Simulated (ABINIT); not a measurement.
# BaO2 (I4/mmm) in ABINIT: convergence with cutoff

Aim: find how far cutoff must go before the results for BaO2 settle, at BLYP. This setting moves, with any that are tied to it; all else stays.

All numbers are computed with ABINIT 10.8.3 (patched build); they aren't measurements. Logs are shortened: lines on timing, memory, paths and dates and some standing lists are left out, and cuts for length are marked. The log counts tension as positive stress, the text compression.

### Step 1. Starting point

It takes space group I4/mmm (No. 139, tetragonal). The conventional cell has a = 3.802 Å, b = 3.802 Å, c = 6.779 Å, α = 90.00°, β = 90.00°, γ = 90.00°. Ba (site symmetry 4/mmm) is surrounded by 10 O at 2.65 to 2.79 Å. O (site symmetry 4mm) is surrounded by 1 O at 1.48 Å.

### Step 2. With cutoff 9 Ha

Contents of run.abi:

```
# Pseudopotentials
pp_dirpath "./"
pseudos "Ba.GGA_PBE-JTH.xml, O.GGA_PBE-JTH.xml"

# Structure
acell 4.3259028849 4.3259028849 4.3259028849 Angstrom
rprim
    -0.4393996006     0.4393996006     0.7834896183
     0.4393996006    -0.4393996006     0.7834896183
     0.4393996006     0.4393996006    -0.7834896183
ntypat 2
znucl 56 8
natom 3
typat 1 2 2
xred
     0.0000000000     0.0000000000     0.0000000000
     0.6093000000     0.6093000000     0.0000000000
     0.3907000000     0.3907000000     0.0000000000

# Plane-wave basis
ecut 9.0
pawecutdg 58.8
pawxcdev 0

# k points
kptopt 1
ngkpt 10 10 10
nshiftk 1
shiftk 0.0 0.0 0.0

# Exchange and correlation
ixc -106131

# Bands and occupations
nband 15
occopt 4
tsmear 0.05 eV

# SCF cycle
nstep 100
tolvrs 1.0e-9

# Output
iomode 3
prtwf 0
prtden 0
prteig 0
prtebands 0
enunit 1
```

Potentials or basis: JTH PAW PBE v2.0.

Command:

```bash
$ abinit run.abi > log 2>&1
```

Wall time 28 s (1 thread of Arm Neoverse V2, shared host); peak memory 0.15 GiB.

It converged, with:

```
Free energy            : -1570.1916 eV
Largest force          : 4.513 eV/Å
Band gap on the k mesh : 2.04 eV, indirect (least direct gap 2.18 eV)
```

### Step 3. With cutoff 11.5 Ha

run.abi, as its differences from that of step 2:

```diff
@@ -20,3 +20,3 @@
 # Plane-wave basis
-ecut 9.0
+ecut 11.5
 pawecutdg 58.8
```

Potentials or basis: JTH PAW PBE v2.0.

Command:

```bash
$ abinit run.abi > log 2>&1
```

It took 34 s on 1 thread of Arm Neoverse V2, shared host; peak memory 0.16 GiB.

It converged, with:

```
Free energy            : -1579.4567 eV
Largest force          : 0.605 eV/Å
Band gap on the k mesh : 2.33 eV, direct
```

### Step 4. With cutoff 14 Ha

run.abi, as its differences from that of step 3:

```diff
@@ -20,3 +20,3 @@
 # Plane-wave basis
-ecut 11.5
+ecut 14.0
 pawecutdg 58.8
```

Command:

```bash
$ abinit run.abi > log 2>&1
```

Run time: 46 s. Hardware: 1 thread of Arm Neoverse V2, shared host; peak memory 0.17 GiB.

It converged, with:

```yaml
Free_energy: -1582.0734 eV
Largest_force: 0.302 eV/Å
Band_gap_on_the_k_mesh: 2.35 eV, direct
```

### Step 5. With cutoff 16 Ha

run.abi, as its differences from that of step 4:

```diff
@@ -20,3 +20,3 @@
 # Plane-wave basis
-ecut 14.0
+ecut 16.0
 pawecutdg 58.8
```

Command:

```bash
$ abinit run.abi > log 2>&1
```

Wall time 51 s (1 thread of Arm Neoverse V2, shared host); peak memory 0.18 GiB.

It converged, with:

```yaml
Free_energy: -1582.6904 eV
Largest_force: 0.495 eV/Å
Band_gap_on_the_k_mesh: 2.37 eV, direct
```

### Step 6. With cutoff 19.5 Ha

run.abi, as its differences from that of step 5:

```diff
@@ -20,3 +20,3 @@
 # Plane-wave basis
-ecut 16.0
+ecut 19.5
 pawecutdg 58.8
```

Potentials or basis: JTH PAW PBE v2.0.

Command:

```bash
$ abinit run.abi > log 2>&1
```

Run time: 74 s. Hardware: 1 thread of Arm Neoverse V2, shared host; peak memory 0.21 GiB.

Results (log left out):

* Free energy: -1582.8926 eV
* Pressure: 8.3 GPa
* Largest force: 0.552 eV/Å
* Band gap on the k mesh: 2.37 eV, direct

### Step 7. With cutoff 23 Ha

run.abi, as its differences from that of step 6:

```diff
@@ -20,3 +20,3 @@
 # Plane-wave basis
-ecut 19.5
+ecut 23.0
 pawecutdg 58.8
```

Command:

```bash
$ abinit run.abi > log 2>&1
```

It took 84 s on 1 thread of Arm Neoverse V2, shared host; peak memory 0.22 GiB.

It converged, with:

```
Free energy            : -1582.9023 eV
Pressure               : 8.5 GPa
Largest force          : 0.551 eV/Å
Band gap on the k mesh : 2.37 eV, direct
```

### Step 8. With cutoff 26.5 Ha

run.abi, as its differences from that of step 7:

```diff
@@ -20,3 +20,3 @@
 # Plane-wave basis
-ecut 23.0
+ecut 26.5
 pawecutdg 58.8
```

Command:

```bash
$ abinit run.abi > log 2>&1
```

Run time: 1.8 min. Hardware: 1 thread of Arm Neoverse V2, shared host; peak memory 0.25 GiB.

Results (log left out):

```yaml
Free_energy: -1582.9225 eV
Pressure: 8.2 GPa
Largest_force: 0.544 eV/Å
Band_gap_on_the_k_mesh: 2.37 eV, direct
```

### Step 9. With cutoff 31 Ha

run.abi, as its differences from that of step 8:

```diff
@@ -20,3 +20,3 @@
 # Plane-wave basis
-ecut 26.5
+ecut 31.0
 pawecutdg 58.8
```

Potentials or basis: JTH PAW PBE v2.0.

Command:

```bash
$ abinit run.abi > log 2>&1
```

Wall time 2.6 min (1 thread of Arm Neoverse V2, shared host); peak memory 0.29 GiB.

The run converged. Its results:

```yaml
Free_energy: -1582.9542 eV
Pressure: 8.3 GPa
Largest_force: 0.549 eV/Å
Band_gap_on_the_k_mesh: 2.37 eV, direct
```

### Step 10. With cutoff 37 Ha

run.abi, as its differences from that of step 9:

```diff
@@ -20,3 +20,3 @@
 # Plane-wave basis
-ecut 31.0
+ecut 37.0
 pawecutdg 58.8
```

Potentials or basis: JTH PAW PBE v2.0.

Command:

```bash
$ abinit run.abi > log 2>&1
```

run.abo:

```text
.Version 10.8.3 of ABINIT
 Symmetries : space group I4/m m m (#139); Bravais tI (body-center tetrag.)
================================================================================
 Values of the parameters that define the memory need of the present run
     intxc =       0    ionmov =       0      iscf =      17    lmnmax =      18
     lnmax =       6     mgfft =      48  mpssoang =       3    mqgrid =    3001
     natom =       3  nloc_mem =       2    nspden =       1   nspinor =       1
    nsppol =       1      nsym =      16    n1xccc =       1    ntypat =       2
    occopt =       4   xclevel =       2
       mpw =        3578          nfft =      110592          nkpt =         102
 PAW method is used; the additional fine FFT grid is defined by:
   mgfftf=        60    nfftf =    216000
================================================================================
================================================================================

--------------------------------------------------------------------------------
------------- Echo of variables that govern the present computation ------------
--------------------------------------------------------------------------------
 -outvars: echo values of preprocessed input variables --------
            acell      8.1747716997E+00  8.1747716997E+00  8.1747716997E+00 Bohr
              amu      1.37327000E+02  1.59994000E+01
             ecut      3.70000000E+01 Hartree
           enunit           1
                       outvar_i_n : Printing only first  50 k-points.
              ixc     -106131
                       outvar_i_n : Printing only first  50 k-points.
         kptrlatt       10    0    0      0   10    0      0    0   10
          kptrlen      7.18398284E+01
            natom           3
            nband          15
            ngfft          48      48      48
          ngfftdg          60      60      60
             nkpt         102
            nstep         100
             nsym          16
           ntypat           2
                       prtocc : prtvol=0, do not print more k-points.
           occopt           4
        pawecutdg      5.88000000E+01 Hartree
         pawxcdev           0
           prtden           0
        prtebands           0
           prteig           0
            prtwf           0
            rprim     -4.3939960060E-01  4.3939960060E-01  7.8348961830E-01
                       4.3939960060E-01 -4.3939960060E-01  7.8348961830E-01
                       4.3939960060E-01  4.3939960060E-01 -7.8348961830E-01
          spgroup         139
           tolvrs      1.00000000E-09
           tsmear      1.83746611E-03 Hartree
            typat      1  2  2
           useylm           1
                       outvars : Printing only first  50 k-points.
           xangst      0.0000000000E+00  0.0000000000E+00  0.0000000000E+00
                      -5.0537692683E-17  5.0142809815E-17  4.1302009801E+00
                       5.0213646345E-17 -5.0466856153E-17  2.6483990201E+00
            xcart      0.0000000000E+00  0.0000000000E+00  0.0000000000E+00
                      -9.5502398206E-17  9.4756177734E-17  7.8049486974E+00
                       9.4890039375E-17 -9.5368536565E-17  5.0047488201E+00
             xred      0.0000000000E+00  0.0000000000E+00  0.0000000000E+00
                       6.0930000000E-01  6.0930000000E-01 -1.0387280818E-19
                       3.9070000000E-01  3.9070000000E-01 -6.6606115468E-20
            znucl       56.00000    8.00000

================================================================================

 chkinp: Checking input parameters for consistency.

================================================================================
== DATASET  1 ==================================================================

--- !DatasetInfo
iteration_state: {dtset: 1, }
[... 95 lines left out ...]
- [  1.22216381E-18,   1.22216381E-18,   5.78241159E-19, ]
- [ -1.15620346E-18,  -1.15620346E-18,   1.06909752E-02, ]
- [ -6.59603479E-20,  -6.59603479E-20,  -1.06909752E-02, ]
force_length_stats: {min:   1.82256182E-18, max:   1.06909752E-02, mean:   7.12731677E-03, }
...

 Integrated electronic density in atomic spheres:
 ------------------------------------------------
 Atom  Sphere_radius  Integrated_density
    1        2.31519          6.52861708
    2        1.41465          4.50842829
    3        1.41465          4.50842829

================================================================================

 ----iterations are completed or convergence reached----

 Mean square residual over all n,k,spin=   40.681E-08; max=  69.701E-06
 reduced coordinates (array xred) for    3 atoms
       0.000000000000      0.000000000000      0.000000000000
       0.609300000000      0.609300000000     -0.000000000000
       0.390700000000      0.390700000000     -0.000000000000
 rms dE/dt=  5.5909E-02; max dE/dt=  6.8474E-02; dE/dt below (all hartree)
    1       0.000000000000      0.000000000000      0.000000000000
    2      -0.068474078925     -0.068474078925      0.068474078925
    3       0.068474078925      0.068474078925     -0.068474078925

 cartesian coordinates (angstrom) at end:
    1      0.00000000000000     0.00000000000000     0.00000000000000
    2     -0.00000000000000     0.00000000000000     4.13020098011354
    3      0.00000000000000    -0.00000000000000     2.64839902007280

 cartesian forces (hartree/bohr) at end:
    1      0.00000000000000     0.00000000000000     0.00000000000000
    2     -0.00000000000000    -0.00000000000000     0.01069097515093
    3     -0.00000000000000    -0.00000000000000    -0.01069097515093
 frms,max,avg= 5.0397740E-03 1.0690975E-02   0.000E+00  0.000E+00  0.000E+00 h/b

 cartesian forces (eV/Angstrom) at end:
    1      0.00000000000000     0.00000000000000     0.00000000000000
    2     -0.00000000000000    -0.00000000000000     0.54975204597189
    3     -0.00000000000000    -0.00000000000000    -0.54975204597190
 frms,max,avg= 2.5915560E-01 5.4975205E-01   0.000E+00  0.000E+00  0.000E+00 e/A
 length scales=  8.174771699735  8.174771699735  8.174771699735 bohr
              =  4.325902884900  4.325902884900  4.325902884900 angstroms
 Fermi (or HOMO) energy (eV) =   5.49683   Average Vxc (eV)=  -9.82594
 Eigenvalues (   eV  ) for nkpt= 102  k points:
 kpt#   1, nband= 15, wtk=  0.00100, kpt=  0.0000  0.0000  0.0000 (reduced coord)
 -22.93943  -17.12788  -10.87471   -7.59464   -7.58328   -7.58328   -2.79064   -0.06488
  -0.06488    2.21960    2.21960    6.86329    8.29752    8.59187   10.83303
 prteigrs : prtvol=0 or 1, do not print more k-points.

--- !EnergyTerms
iteration_state     : {dtset: 1, }
comment             : Components of total free energy in Hartree
kinetic             :  2.43612930537039E+01
hartree             :  1.27382600450560E+01
xc                  : -1.54196891429825E+01
Ewald energy        : -4.73571311457495E+01
psp_core            :  4.71679288584549E+00
local_psp           : -4.01789435376197E+01
PAW spherical_terms :  2.96625019173326E+00
internal            : -5.81731676500130E+01
'-kT*entropy'       : -2.18945690224258E-15
total_energy        : -5.81731676500130E+01
total_energy_eV     : -1.58297253407671E+03
...

--- !EnergyTermsDC
iteration_state     : {dtset: 1, }
comment             : '"Double-counting" decomposition of free energy'
band_energy         : -5.31895657222383E+00
Ewald energy        : -4.73571311457495E+01
psp_core            :  4.71679288584549E+00
xc_dc               : -1.23834050382999E+01
PAW spherical_terms :  2.16953018331291E+00
internal            : -5.81731696871148E+01
'-kT*entropy'       : -2.18945690224258E-15
total_energy_dc     : -5.81731696871148E+01
total_energy_dc_eV  : -1.58297258950908E+03
...

--- !EnergyTermsWithPAWCore
iteration_state     : {dtset: 1, }
comment             : 'Components of total free energy, including PAW core contributions'
Total energy        : -8.28703584379643E+03
Total energy DC     : -8.28703584583353E+03
Total energy (eV)   : -2.25501733179834E+05
Total energy DC (eV): -2.25501733235266E+05
...

 Cartesian components of stress tensor (hartree/bohr^3)
  sigma(1 1)= -2.57798853E-04  sigma(3 2)=  0.00000000E+00
  sigma(2 2)= -2.57798853E-04  sigma(3 1)=  0.00000000E+00
  sigma(3 3)= -3.58086598E-04  sigma(2 1)=  0.00000000E+00

-Cartesian components of stress tensor (GPa)         [Pressure=  8.5682E+00 GPa]
- sigma(1 1)= -7.58470412E+00  sigma(3 2)=  0.00000000E+00
- sigma(2 2)= -7.58470412E+00  sigma(3 1)=  0.00000000E+00
- sigma(3 3)= -1.05352714E+01  sigma(2 1)=  0.00000000E+00

== END DATASET(S) ==============================================================
================================================================================

 -outvars: echo values of variables after computation  --------
            acell      8.1747716997E+00  8.1747716997E+00  8.1747716997E+00 Bohr
           etotal     -5.8173169687E+01
            fcart      1.2221638089E-18  1.2221638089E-18  5.7824115866E-19
                      -1.1562034610E-18 -1.1562034610E-18  1.0690975151E-02
                      -6.5960347911E-20 -6.5960347911E-20 -1.0690975151E-02
            rprim     -4.3939960060E-01  4.3939960060E-01  7.8348961830E-01
                       4.3939960060E-01 -4.3939960060E-01  7.8348961830E-01
                       4.3939960060E-01  4.3939960060E-01 -7.8348961830E-01
           strten     -2.5779885300E-04 -2.5779885300E-04 -3.5808659806E-04
                       0.0000000000E+00  0.0000000000E+00  0.0000000000E+00
           xangst      0.0000000000E+00  0.0000000000E+00  0.0000000000E+00
                      -5.0537692683E-17  5.0142809815E-17  4.1302009801E+00
                       5.0213646345E-17 -5.0466856153E-17  2.6483990201E+00
             xred      0.0000000000E+00  0.0000000000E+00  0.0000000000E+00
                       6.0930000000E-01  6.0930000000E-01 -1.0387280818E-19
                       3.9070000000E-01  3.9070000000E-01 -6.6606115468E-20
 Calculation completed.
```

Wall time 3.1 min (1 thread of Arm Neoverse V2, shared host); peak memory 0.33 GiB.

What came out:

```yaml
Free_energy: -1582.9726 eV
Pressure: 8.6 GPa
Largest_force: 0.550 eV/Å
Band_gap_on_the_k_mesh: 2.37 eV, direct
```

### Step 11. The series at a glance

```
 cutoff  energy less the tightest run (meV/atom)  largest force (eV/Å)  gap on the mesh (eV)  SCF cycles  CPU time (s)  peak memory (GiB)
   9 Ha                                  4260.34                 4.513                 2.037          12            28               0.15
11.5 Ha                                  1171.95                 0.605                 2.328          11            34               0.16
  14 Ha                                   299.71                 0.302                 2.352          11            46               0.17
  16 Ha                                    94.07                 0.495                 2.366          11            51               0.18
19.5 Ha                                    26.68                 0.552                 2.366          11            74               0.21
  23 Ha                                    23.43                 0.551                 2.366          11            83               0.22
26.5 Ha                                    16.69                 0.544                 2.367          11           110               0.25
  31 Ha                                     6.12                 0.549                 2.368          11           150               0.29
  37 Ha                                     0.00                 0.550                 2.369          11           190               0.33
```

Against the tightest run, the largest force stays within 0.005 eV/Å from 31 Ha on; the gap on the mesh stays within 0.01 eV from 16 Ha on. Not settled before the last step: the energy (to 1 meV/atom). The tightest run that finished is the yardstick and may itself not be fully converged.

Caveats: this set's barium file shifts pressures by 1.5 GPa and gaps by 0.1 eV against other sets; the PAW data sets were made with another functional, which shifts forces and pressure a little; spin-orbit coupling is left out, which moves the levels of the heavy elements; the atomic spheres overlap.
